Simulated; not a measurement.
The cell is a 12-atom cell of Ba3Zr2O7 (I4/mmm) from a materials database; cell and atoms were relaxed with r2SCAN. It is tetragonal, I4/mmm (No. 139); a = 4.203 Å, c = 21.853 Å in the conventional setting, 16.09 Å³ an atom. Ba has 12 O at 2.97 Å; Ba has 9 O at 2.64–2.98 Å; Zr has 6 O at 2.09–2.13 Å; O has 2 Zr at 2.10 Å and 4 Ba at 2.88–2.97 Å; O has 2 Zr at 2.13 Å and 4 Ba at 2.97 Å; O has 1 Zr at 2.09 Å and 5 Ba at 2.64–2.98 Å.

The questions ask for values computed with a plane-wave code on this geometry. Calculated for a static, non-magnetic cell.

Problem. Is there a gap with r2SCAN, and of what kind?

Solution. The r2SCAN gap is indirect, 3.72 eV (X to Γ), below the direct gap of 3.83 eV at Γ.

Problem. Estimate the gap with PBE on 8×8×8.

Solution. The PBE gap is indirect, 3.22 eV (X to Γ), below the direct gap of 3.32 eV at Γ. The gap differs by -0.51 eV from r2SCAN's.

Problem. Estimate the gap with PBE+SOC on 8×8×8.

Solution. The PBE+SOC gap is indirect, 3.21 eV (X to Γ), below the direct gap of 3.30 eV at Γ. Spin-orbit coupling itself accounts for -0.002 eV. The gap differs by -0.51 eV from r2SCAN's.

Problem. How does the gap change from r2SCAN to HSE06 (6×6×6)?

Solution. The HSE06 gap is indirect, 4.69 eV (X to Γ), below the direct gap of 4.85 eV at Γ. The gap differs by +0.96 eV from r2SCAN's.

Problem. Estimate the gap with PBE0 on 6×6×6.

Solution. The PBE0 gap is indirect, 5.44 eV (X to Γ), below the direct gap of 5.60 eV at Γ. The gap differs by +1.71 eV from r2SCAN's.

Problem. Relaxed again with PBEsol, is the cell stable at the zone centre, and where do its optical modes lie?

Solution. All optical modes at Γ are real, from 63 to 660 cm⁻¹ without the longitudinal term; this says nothing of other wave vectors. With the long-range field the highest mode reaches 678 cm⁻¹.

Only the levels marked +SOC include spin-orbit coupling.

Cost: 9 timed runs behind this took 16 s to 7.3 min of wall time each (median 54 s), on one NVIDIA H100 GPU, with 2 threads of AMD EPYC 7R13 (Zen 3). Among them: r2SCAN single point, 16 s; PBE band structure, 18 s; PBE relaxation, 38 s; PBEsol relaxation, 83 s; HSE06 single point, 6.2 min; PBE0 single point, 7.3 min. The times give a sense of scale, and aren't a controlled comparison. The hosts were shared with other jobs. The program was a development build.
